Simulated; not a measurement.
# SrMg3 under changes of volume

One of the cells (30.205 Å³/atom); the others are scaled copies at fixed shape and fractional positions:

```
CELL_PARAMETERS angstrom
-1.81308 5.58281 2.98407
1.81308 -5.58281 2.98407
1.81308 5.58281 -2.98407
ATOMIC_POSITIONS crystal
Sr 0.34591 0.34591 0.00000
Mg 0.23352 0.99240 0.24112
Mg 0.75128 0.99240 0.75888
Mg 0.83597 0.33597 0.50000
```

The cell comes from a database or a generator and needn't be the stable form of this composition.

- Program: an electronic-structure code
- Functional: PBE
- Potentials or basis: built-in PAW
- Cutoff: 420 eV (not typed: the program's choice for these potentials)
- k mesh: 9 × 9 × 9
- Occupations: fermi-dirac, width 0.05 eV
- Spin: no spin polarisation

```csv
volume (Å³/atom),energy over the lowest point (meV/atom),pressure (GPa),largest force (eV/Å)
28.393,?,?,?
28.997,4.06,1.1,0.160
29.601,1.06,0.5,0.150
30.205,0.00,0.0,0.141
30.809,0.70,-0.4,0.133
31.413,2.99,-0.8,0.125
32.017,6.72,-1.2,0.118
```

Problem. What does the run at 28.393 Å³/atom give?

Solution. Energy over the lowest point 9.19 meV/atom; pressure 1.7 GPa; largest force 0.171 eV/Å.

Worked out: A Birch-Murnaghan fit of order 3 (a polynomial in V^(-2/3)) to the other rows has its minimum at 30.26 Å³/atom with B0 = V·E''(V) = 23 GPa and B' = 4.0 at fixed shape and positions, which overstates the stiffness. It gives 9.21 meV/atom at 28.393 Å³/atom, against the run's 9.19, and -dE/dV = 1.7 GPa, against 1.7.

Energies are extrapolated to zero smearing.

Time and hardware: 7 timed runs behind this (PBE single point; inputs of 4 atoms) took 28 to 45 s of wall time each (median 32 s), on 2 threads of Intel Xeon at 2.5 GHz (Skylake/Cascade Lake). Launch command: `dft run input.yaml --threads 2 --pin off --max-ram 5120MiB --backend cpu --events-out ev --progress --plain --runs-dir out`. The hosts were shared with other jobs. The program was a development build.
